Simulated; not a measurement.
# TaF5: checks on the settings of a gradient run

More tests of how the quadrupolar parameters of TaF5 respond to changes of cell, atoms or settings. The cell is an entry of the Crystallography Open Database (COD). Its positions were relaxed in an earlier run. Planned: a check of dispersion.

Computed with an electronic-structure code (DFT, PBE, plane-wave PAW, default files, scalar-relativistic, as far as a step names no other, unless a step's input says otherwise).

2 further runs of the same task are left out: 1 that didn't finish, 1 set aside as unsound or not needed.

### 1 The system as given

The structure is monoclinic, space group C2/m (No. 12). Conventional cell: a = 9.546 Å, b = 14.368 Å, c = 5.017 Å, α = 90.00°, β = 97.09°, γ = 90.00°. Ta (site symmetry m) has 6 F at 1.84 to 2.09 Å as nearest neighbours. Around Ta (site symmetry 2) lie 6 F at 1.85 to 2.09 Å. F (site symmetry m) has 1 Ta at 1.89 Å as nearest neighbours. Around F (site symmetry m) lie 1 Ta at 1.87 Å. F (site symmetry 1) has 1 Ta at 1.85 Å as nearest neighbours. F (site symmetry 1) has 2 Ta at 2.09 Å as nearest neighbours. F (site symmetry 1) has 1 Ta at 1.84 Å as nearest neighbours. F (site symmetry 1) is surrounded by 1 Ta at 1.88 Å.

As a file:

```
CELL_PARAMETERS angstrom
4.77310 -7.18390 0.00000
4.77310 7.18390 0.00000
-0.61894 0.00000 4.97908
ATOMIC_POSITIONS crystal
Ta 0.26186 0.26186 0.23984
Ta 0.73814 0.73814 0.76016
Ta 0.79555 0.20445 0.50000
Ta 0.20445 0.79555 0.50000
F 0.34485 0.34485 0.60093
F 0.65515 0.65515 0.39907
F 0.13058 0.13058 0.93057
F 0.86942 0.86942 0.06943
F 0.83039 0.40968 0.37105
F 0.59032 0.16961 0.62895
F 0.16961 0.59032 0.62895
F 0.40968 0.83039 0.37105
F 0.02662 0.21886 0.37799
F 0.78114 0.97338 0.62201
F 0.97338 0.78114 0.62201
F 0.21886 0.02662 0.37799
F 0.27374 0.46756 0.13896
F 0.53244 0.72626 0.86104
F 0.72626 0.53244 0.86104
F 0.46756 0.27374 0.13896
F 0.92394 0.29777 0.83222
F 0.70223 0.07606 0.16778
F 0.07606 0.70223 0.16778
F 0.29777 0.92394 0.83222
```

The earlier run gave: gap on the mesh 5.71 eV, largest force 0.018 eV/Å, pressure 2.1 GPa.

The printed gradients, by site:

```tsv
site	atoms	first shell	V_zz (10²¹ V/m²)	η	C_Q (MHz)
Ta1	1, 2	6 F at 1.84–2.09 Å	-33.5	0.28	-2569 (¹⁸¹Ta)
Ta3	3, 4	6 F at 1.85–2.09 Å	-34.3	0.20	-2628 (¹⁸¹Ta)
F5	5, 6	1 Ta at 1.89 Å	4.20	0.10	–
F7	7, 8	1 Ta at 1.87 Å	4.33	0.20	–
F9	9, 10, 11, 12	1 Ta at 1.85 Å	4.20	0.44	–
F13	13, 14, 15, 16	2 Ta at 2.09 Å, angle 173°	11.54	0.28	–
F17	17, 18, 19, 20	1 Ta at 1.84 Å	4.16	0.44	–
F21	21, 22, 23, 24	1 Ta at 1.88 Å	3.89	0.21	–
```

V_zz is the principal component of the electric field gradient with the largest magnitude, η = (V_xx − V_yy)/V_zz and C_Q = eQV_zz/h. Nuclear quadrupole moments: year-2017 set (Pyykkö). A dash under C_Q marks elements without a common quadrupolar isotope.

### 2 Settings changed: hamiltonian.dispersion = d3bj

Input file input.yaml:

```yaml
crystal:
  lattice:
    - [4.7731, -7.1839, 0.0]
    - [4.7731, 7.1839, 0.0]
    - [-0.6189414497, 0.0, 4.9790776497]
  atoms:
    - { symbol: Ta, position: [0.2618553429, 0.2618553429, 0.2398433626] }
    - { symbol: Ta, position: [0.7381446571, 0.7381446571, 0.7601566374] }
    - { symbol: Ta, position: [0.795545046, 0.204454954, 0.5] }
    - { symbol: Ta, position: [0.204454954, 0.795545046, 0.5] }
    - { symbol: F, position: [0.3448474213, 0.3448474213, 0.6009292874] }
    - { symbol: F, position: [0.6551525787, 0.6551525787, 0.3990707126] }
    - { symbol: F, position: [0.1305761772, 0.1305761772, 0.930568018] }
    - { symbol: F, position: [0.8694238228, 0.8694238228, 0.069431982] }
    - { symbol: F, position: [0.8303907257, 0.4096775362, 0.3710488292] }
    - { symbol: F, position: [0.5903224638, 0.1696092743, 0.6289511708] }
    - { symbol: F, position: [0.1696092743, 0.5903224638, 0.6289511708] }
    - { symbol: F, position: [0.4096775362, 0.8303907257, 0.3710488292] }
    - { symbol: F, position: [0.0266216631, 0.2188592129, 0.3779908738] }
    - { symbol: F, position: [0.7811407871, 0.9733783369, 0.6220091262] }
    - { symbol: F, position: [0.9733783369, 0.7811407871, 0.6220091262] }
    - { symbol: F, position: [0.2188592129, 0.0266216631, 0.3779908738] }
    - { symbol: F, position: [0.2737442866, 0.4675605564, 0.1389583227] }
    - { symbol: F, position: [0.5324394436, 0.7262557134, 0.8610416773] }
    - { symbol: F, position: [0.7262557134, 0.5324394436, 0.8610416773] }
    - { symbol: F, position: [0.4675605564, 0.2737442866, 0.1389583227] }
    - { symbol: F, position: [0.9239371147, 0.2977728733, 0.8322181642] }
    - { symbol: F, position: [0.7022271267, 0.0760628853, 0.1677818358] }
    - { symbol: F, position: [0.0760628853, 0.7022271267, 0.1677818358] }
    - { symbol: F, position: [0.2977728733, 0.9239371147, 0.8322181642] }
kpoints:
  mp_grid: { grid: [3, 3, 4] }
scf:
  occupations: { method: fermi_dirac, width: 0.02 }
hamiltonian:
  xc: pbe
  pseudopotentials: { kind: paw }
  dispersion: d3bj
output:
  forces: true
  stress: true
  populations: true
  efg: { quadrupole_moments_barn: { Ta: 3.17 }, contact_densities: true }
  write_density: true
  write_potential: true
  elf: true
  volumetric_format: npy
```

Run with:

```sh
> dft run input.yaml --threads 1 --pin off --max-ram 3072MiB --backend cpu --events-out ev --progress --plain --runs-dir out
```

Log:

```text
Warning: RAYON_NUM_THREADS=1 ignored (pool sized by the plan → 1); use --threads N
Ta: output.efg is read without spin–orbit coupling, which moves field gradients at and beside such atoms by some per cent and up to a factor of two; PAW files take it under magnetization.noncollinear and magnetization.spin_orbit
Engine: dft, aarch64-unknown-linux-gnu
Pseudopotentials: kind: paw
Pseudopotential: Ta, paw, valence charge 13, recommended cutoff 420 eV (normal), Ta.paw
Pseudopotential: F, paw, valence charge 7, recommended cutoff 420 eV (normal), F.paw
Functional definition: PBE
  parameter kappa = 0.804
  parameter beta = 0.06672455060314922
  exchange = pbe_x(kappa = kappa, mu = beta*pi^2/3)
  correlation = pbe_c(beta = beta)
Crystal: 24 atoms, lattice volume = 341.460 Å³
Basis set: ecut = 420 eV, 6683 PW (Γ), exchange–correlation on 120×120×72 points (8 copies of the dense FFT grid, shifted against one another)
Bands: 120, of which v1, the nominal top of the filled ones, is band 96 counted from 1 (95 counted from 0)
Symmetry: 4 space group operations
Space group: C2/m (ITA 12), of the structure as read, at distance tolerance 7.0e-5 Å
k-points: 14 of 36
Non-local potential: Ta, projectors of the file, l = 0: 3, l = 1: 2, l = 2: 2, l = 3: 1
Non-local potential: F, projectors of the file, l = 0: 2, l = 1: 2, l = 2: 1
PAW form: soft (Blöchl's): semilocal exchange-correlation on the pseudo side does not see the compensation charge
PAW one-centre angular grid: Ta, 590 points (default); XC on 64 Gauss nodes
PAW one-centre angular grid: F, 110 points (default); XC on 64 Gauss nodes
Initial density: superposition of atomic densities (neutral atoms: chi_scale 0, normalization atom), corrected by the library's trained network
Initial wavefunctions: pseudopotential atomic-orbital guess
Functional: x = pbe(κ = 0.804, μ = 0.2195149727645171), c = pbe(β = 0.06672455060314922)
SCF iter   1: F=—  HF=-55920.234566 eV  |F-HF|=—  |Δ(HF+E_count)|=         —  Δρ=2.29e-3  dr2=1.27e-2  ethr=1.77e-3  ⟨swp⟩=5.9  Hψ=6291  notcnv=0  defer=72
preconditioner: auto → Resta (q_TF=auto, 2.479 Å⁻¹)  ε∞=4.0  [insulator: Δε(μ)=5.756 eV  Ē_g=14.797 eV  σ=0.020 eV  W_gap=1.00  n_scr=80 (ndim 8)  ℏωp=25.4 eV  f_vac=0.186  D(μ)=0.00/eV (n_scr^D=0)  ε∞_Penn≈4.0]
SCF iter   2: F=—  HF=-55920.236656 eV  |F-HF|=—  |Δ(HF+E_count)|=   2.09e-3  Δρ=1.24e-3  dr2=2.27e-3  ethr=6.61e-6  ⟨swp⟩=2.0  Hψ=3325  notcnv=0  defer=223
SCF iter   3: F=—  HF=-55920.237247 eV  |F-HF|=—  |Δ(HF+E_count)|=   5.91e-4  Δρ=5.30e-4  dr2=8.02e-4  ethr=1.18e-6  ⟨swp⟩=2.0  Hψ=2331  notcnv=0  defer=223
SCF iter   4: F=—  HF=-55920.237457 eV  |F-HF|=—  |Δ(HF+E_count)|=   2.10e-4  Δρ=1.12e-4  dr2=4.54e-5  ethr=4.18e-7  ⟨swp⟩=2.0  Hψ=2632  notcnv=0  defer=223
SCF iter   5: F=—  HF=-55920.238010 eV  |F-HF|=—  |Δ(HF+E_count)|=   5.53e-4  Δρ=6.63e-5  dr2=1.09e-5  ethr=2.37e-8  ⟨swp⟩=2.0  Hψ=2576  notcnv=0  defer=223
SCF iter   6: F=—  HF=-55920.238013 eV  |F-HF|=—  |Δ(HF+E_count)|=   3.00e-6  Δρ=2.11e-5  dr2=1.07e-6  ethr=5.65e-9  ⟨swp⟩=2.0  Hψ=2576  notcnv=0  defer=223
SCF iter   7: F=—  HF=-55920.238014 eV  |F-HF|=—  |Δ(HF+E_count)|=   3.17e-7  Δρ=8.63e-6  dr2=1.92e-7  ethr=5.59e-10  ⟨swp⟩=2.0  Hψ=2458  notcnv=0  defer=223
SCF iter   8: F=-55920.238014 eV  HF=-55920.238014 eV  |F-HF|=2.79e-8  |Δ(HF+E_count)|=   1.06e-7  Δρ=4.99e-6  dr2=5.98e-8  ethr=5.21e-11  ⟨swp⟩=14.3  Hψ=11365  notcnv=0
SCF 1 converged in 8 iterations: F = -55920.238014 eV  dr2 = 5.98e-8
SCF converged after 8 iterations
Free energy (F): -55920.238014 eV
Harris-Foulkes:  -55920.238014 eV  (|F-HF|=2.79e-8)
Internal energy: -55920.238014 eV  (E = F + TS)
E sigma→0 (E₀):  -55920.238014 eV
Fermi energy:    3.605136 eV
--- Per-component energies (eV) ---
  E_band       = -2179.956797
  E_kinetic    = 5555.403108
  E_local      = -17899.973418  (includes V_loc(G=0)·N_el)
  E_nonlocal   = 1522.487023
  E_hartree    = 6626.100506
  E_xc         = -2454.129065
  E_vxc        = -2840.191687  (∫ρ·V_xc dr)
  E_paw        = -37594.620102  (= ΣΔE_a)
  E_vpaw       = -1769.910177  (= ΣTr[D̂ρ^β])
  E_aug_tail   = 0.042275  (compensation charges beyond the density's cutoff)
  E_ewald      = -11673.356280
  E_disp       = -2.192059  (pairwise vdW)
  E_smearing   = -0.000000  (= −TS)
  E_closure    = 0.000000  (closes the sum)
  Σ components = -55920.238014   (vs F -55920.238014, Δ=0.00e0)
--- Forces (eV/Å), atoms counted from 1 ---
  atom   1  Ta     0.00242028     0.00000000     0.01075686
  atom   2  Ta    -0.00242028     0.00000000    -0.01075686
  atom   3  Ta     0.00000000     0.00811431     0.00000000
  atom   4  Ta     0.00000000    -0.00811431     0.00000000
  atom   5  F     -0.00065012     0.00000000     0.00020889
  atom   6  F      0.00065012     0.00000000    -0.00020889
  atom   7  F     -0.01092400     0.00000000    -0.01779929
  atom   8  F      0.01092400     0.00000000     0.01779929
  atom   9  F      0.00343322     0.00176422    -0.00179218
  atom  10  F     -0.00343322     0.00176422     0.00179218
  atom  11  F     -0.00343322    -0.00176422     0.00179218
  atom  12  F      0.00343322    -0.00176422    -0.00179218
  atom  13  F      0.00234513    -0.01005092    -0.00007156
  atom  14  F     -0.00234513    -0.01005092     0.00007156
  atom  15  F     -0.00234513     0.01005092     0.00007156
  atom  16  F      0.00234513     0.01005092    -0.00007156
  atom  17  F     -0.00114890     0.00102188    -0.00348135
  atom  18  F      0.00114890     0.00102188     0.00348135
  atom  19  F      0.00114890    -0.00102188     0.00348135
  atom  20  F     -0.00114890    -0.00102188    -0.00348135
  atom  21  F      0.00052378    -0.00172309     0.00448413
  atom  22  F     -0.00052378    -0.00172309    -0.00448413
  atom  23  F     -0.00052378     0.00172309    -0.00448413
  atom  24  F      0.00052378     0.00172309     0.00448413
  max |Σ_I F_I| component: 4.34e-18 eV/Å
--- Stress (GPa, compression-positive) ---
        0.964122       0.000000      -0.056147
        0.000000       1.001719       0.000000
       -0.056147       0.000000       1.019368
  P = ⅓ Tr σ = 0.9951 GPa (9.951 kbar)
--- PAW observables at the nuclei: V_zz in 10²¹ V/m², potentials from the cell's mean, atoms counted from 1 ---
  atom   1  Ta V_zz =   -33.510911   η = 0.2759   by run symmetry: allowed   C_q = -2568.6200 MHz
            electrostatic potential = -14479.679966 V   contact ρ = 8154524.614448 e/Å³
  atom   2  Ta V_zz =   -33.510911   η = 0.2759   by run symmetry: allowed   C_q = -2568.6200 MHz
            electrostatic potential = -14479.679966 V   contact ρ = 8154524.614448 e/Å³
  atom   3  Ta V_zz =   -34.288417   η = 0.2048   by run symmetry: allowed   C_q = -2628.2160 MHz
            electrostatic potential = -14479.717042 V   contact ρ = 8154524.978457 e/Å³
  atom   4  Ta V_zz =   -34.288417   η = 0.2048   by run symmetry: allowed   C_q = -2628.2160 MHz
            electrostatic potential = -14479.717042 V   contact ρ = 8154524.978457 e/Å³
  atom   5  F  V_zz =    +4.199393   η = 0.0984   by run symmetry: allowed
            electrostatic potential = -736.175704 V   contact ρ = 3128.742670 e/Å³
  atom   6  F  V_zz =    +4.199393   η = 0.0984   by run symmetry: allowed
            electrostatic potential = -736.175704 V   contact ρ = 3128.742670 e/Å³
  atom   7  F  V_zz =    +4.325625   η = 0.2028   by run symmetry: allowed
            electrostatic potential = -736.196612 V   contact ρ = 3128.896612 e/Å³
  atom   8  F  V_zz =    +4.325625   η = 0.2028   by run symmetry: allowed
            electrostatic potential = -736.196612 V   contact ρ = 3128.896612 e/Å³
  atom   9  F  V_zz =    +4.200471   η = 0.4430   by run symmetry: allowed
            electrostatic potential = -735.632481 V   contact ρ = 3129.173629 e/Å³
  atom  10  F  V_zz =    +4.200471   η = 0.4430   by run symmetry: allowed
            electrostatic potential = -735.632481 V   contact ρ = 3129.173629 e/Å³
  atom  11  F  V_zz =    +4.200471   η = 0.4430   by run symmetry: allowed
            electrostatic potential = -735.632481 V   contact ρ = 3129.173629 e/Å³
  atom  12  F  V_zz =    +4.200471   η = 0.4430   by run symmetry: allowed
            electrostatic potential = -735.632481 V   contact ρ = 3129.173629 e/Å³
  atom  13  F  V_zz =   +11.537334   η = 0.2772   by run symmetry: allowed
            electrostatic potential = -735.269389 V   contact ρ = 3126.583459 e/Å³
  atom  14  F  V_zz =   +11.537334   η = 0.2772   by run symmetry: allowed
            electrostatic potential = -735.269389 V   contact ρ = 3126.583459 e/Å³
  atom  15  F  V_zz =   +11.537334   η = 0.2772   by run symmetry: allowed
            electrostatic potential = -735.269389 V   contact ρ = 3126.583459 e/Å³
  atom  16  F  V_zz =   +11.537334   η = 0.2772   by run symmetry: allowed
            electrostatic potential = -735.269389 V   contact ρ = 3126.583459 e/Å³
  atom  17  F  V_zz =    +4.158751   η = 0.4377   by run symmetry: allowed
            electrostatic potential = -735.600160 V   contact ρ = 3129.248651 e/Å³
  atom  18  F  V_zz =    +4.158751   η = 0.4377   by run symmetry: allowed
            electrostatic potential = -735.600160 V   contact ρ = 3129.248651 e/Å³
  atom  19  F  V_zz =    +4.158751   η = 0.4377   by run symmetry: allowed
            electrostatic potential = -735.600160 V   contact ρ = 3129.248651 e/Å³
  atom  20  F  V_zz =    +4.158751   η = 0.4377   by run symmetry: allowed
            electrostatic potential = -735.600160 V   contact ρ = 3129.248651 e/Å³
  atom  21  F  V_zz =    +3.885591   η = 0.2078   by run symmetry: allowed
            electrostatic potential = -736.244284 V   contact ρ = 3128.860891 e/Å³
  atom  22  F  V_zz =    +3.885591   η = 0.2078   by run symmetry: allowed
            electrostatic potential = -736.244284 V   contact ρ = 3128.860891 e/Å³
  atom  23  F  V_zz =    +3.885591   η = 0.2078   by run symmetry: allowed
            electrostatic potential = -736.244284 V   contact ρ = 3128.860891 e/Å³
  atom  24  F  V_zz =    +3.885591   η = 0.2078   by run symmetry: allowed
            electrostatic potential = -736.244284 V   contact ρ = 3128.860891 e/Å³
--- Band table (eV; the first three rows and the last of 14) ---
  k-point 0: bands = ["-65.6466", "-65.6466", "-65.6157", "-65.6157", "-32.3766", "-32.3743", "-32.3571", "-32.3529", "-32.3277", "-32.3169", "-32.3046", "-32.2987", "-32.2856", "-32.2846", "-32.2492", "-32.2490", "-20.2064", "-20.0617", "-20.0488", "-19.9410", "-19.3530", "-19.2871", "-19.2790", "-19.2365", "-19.2269", "-19.2043", "-19.1916", "-19.1672", "-19.1408", "-19.1287", "-19.1052", "-19.0643", "-18.3608", "-18.3240", "-18.2586", "-18.2142", "-3.6349", "-3.6335", "-3.6228", "-3.5853", "-2.5822", "-2.4712", "-2.4205", "-2.3790", "-2.2359", "-2.1807", "-2.0090", "-1.9901", "-1.9675", "-1.9619", "-1.9029", "-1.8263", "-1.6916", "-1.6205", "-1.5933", "-1.5823", "-1.5730", "-1.4508", "-1.3796", "-1.3286", "-0.9930", "-0.9493", "-0.9336", "-0.9300", "-0.8748", "-0.7841", "-0.6423", "-0.5555", "-0.5403", "-0.4815", "-0.4646", "-0.4128", "-0.3527", "-0.2683", "-0.2117", "-0.1358", "-0.1209", "-0.0842", "-0.0026", "0.0176", "0.0445", "0.1425", "0.2145", "0.2307", "0.2719", "0.3053", "0.3649", "0.3942", "0.4547", "0.4829", "0.5042", "0.5299", "0.5455", "0.6529", "0.6844", "0.7401", "6.5577", "6.8353", "6.9011", "7.1567", "7.1619", "7.2078", "7.2185", "7.2244", "7.3957", "7.4784", "7.5210", "7.5273", "9.2796", "9.9994", "10.1656", "10.1898", "11.3444", "11.9248", "11.9624", "11.9839", "12.0532", "12.7195", "12.7825", "12.8139"]
[... 3 lines left out ...]
--- Löwdin populations: 24 sites ---
  site symbol       q [e]
     0     Ta     10.8834
     1     Ta     10.8834
     2     Ta     10.8865
     3     Ta     10.8865
     4      F      7.4044
     5      F      7.4044
     6      F      7.3869
     7      F      7.3869
     8      F      7.3486
     9      F      7.3486
    10      F      7.3486
    11      F      7.3486
    12      F      7.4511
    13      F      7.4511
    14      F      7.4511
    15      F      7.4511
    16      F      7.3416
    17      F      7.3416
    18      F      7.3416
    19      F      7.3416
    20      F      7.3933
    21      F      7.3933
    22      F      7.3933
    23      F      7.3933
  spilling = 0.003852 (of n_electrons = 192.000000)
```

Wall time 73 s (1 thread of Arm Neoverse V1, shared host); peak memory 0.84 GiB.

State: gap on the mesh 5.71 eV, largest force 0.021 eV/Å, pressure 1.0 GPa.

What changed since step 1 (V_zz in 10²¹ V/m²):

```
site          atoms  V_zz, PBE relaxed  V_zz, dispersion d3bj  η, PBE relaxed  η, dispersion d3bj
 Ta1           1, 2              -33.5                  -33.5            0.28                0.28
 Ta3           3, 4              -34.3                  -34.3            0.20                0.20
  F5           5, 6               4.20                   4.20            0.10                0.10
  F7           7, 8               4.33                   4.33            0.20                0.20
  F9   9, 10, 11, …               4.20                   4.20            0.44                0.44
 F13  13, 14, 15, …              11.54                  11.54            0.28                0.28
 F17  17, 18, 19, …               4.16                   4.16            0.44                0.44
 F21  21, 22, 23, …               3.89                   3.89            0.21                0.21
```

The sizes of the gradients above 0.15 moved by less than 0.1 % at any site. An added dispersion term adds to energy, forces and stress but leaves the density alone.

Density in a lattice plane of the grid's cell (edges 8.63 and 5.02 Å, at 0.204 of the third edge), which holds Ta and F.

Ten even steps from ' ' (0.01 e/Å³) to '@' (8.92 e/Å³):
```
      ..::..                                    
                                                
                            ....                
                          ..####::    ....      
                          ..**++::..--====..    
....                        ....  ::++--==::    
@@@@::                            ..======..  ::
@@@@::    ::::..                    ....      ::
....    ..====--                                
        ..----::    ..::                        
          ....      ....                        
      ......                                    
```
Columns run along the first of these edges and rows up along the second, over one cell in 24 and 12 even steps from the bottom left corner. Atoms in the plane (fractional): Ta at (0.80, 0.50), F at (0.03, 0.38).

ELF in the same plane.

Values, 6 rows by 12 columns:
```
0.06 0.43 0.71 0.23 0.01 0.01 0.02 0.44 0.31 0.04 0.63 0.72
0.03 0.01 0.01 0.08 0.15 0.01 0.59 0.77 0.76 0.27 0.35 0.21
0.79 0.72 0.05 0.11 0.09 0.01 0.29 0.76 0.30 0.56 0.42 0.18
0.68 0.77 0.28 0.73 0.17 0.20 0.10 0.02 0.05 0.36 0.35 0.40
0.37 0.09 0.45 0.73 0.21 0.79 0.76 0.04 0.17 0.44 0.15 0.05
0.01 0.57 0.76 0.26 0.14 0.68 0.53 0.01 0.01 0.02 0.03 0.18
```
Columns run along the first of these edges and rows up along the second, over one cell in 12 and 6 even steps from the bottom left corner. Atoms in the plane (fractional): Ta at (0.80, 0.50), F at (0.03, 0.38).

Both are smooth fields of the valence electrons: close to the nuclei they are not physical.

The highest ELF values outside the cores: 0.84 beside F, off the lines to its neighbours, 0.6 Å from F; 0.84 in the shell around F, 0.6 Å from F.

### 3 Summary of results

| quantity | value |
| --- | --- |
| state (step 1) | gap on the mesh 5.71 eV, largest force 0.018 eV/Å, pressure 2.1 GPa |
| V_zz by site, step 1 (10²¹ V/m²) | Ta1 -33.5, Ta3 -34.3, F5 4.20, F7 4.33, F9 4.20, F13 11.54, F17 4.16, F21 3.89 |
| largest C_Q in size, step 1 | 2628 MHz, ¹⁸¹Ta at Ta3 |
| step 2 (hamiltonian.dispersion = d3bj) against step 1 | less than 0.1 % at any site |

What this shows: Site Ta3 (6 F at 1.85–2.09 Å) carries the largest gradient. In separate tests V_zz from these PAW files lay typically within 2 to 3 % of all-electron values, with misses above 10 % on Ta. The gap, too, lacks spin–orbit coupling.

These are semilocal Kohn-Sham gaps, which aren't the measured quantity. Such gaps usually fall short of the measured ones.
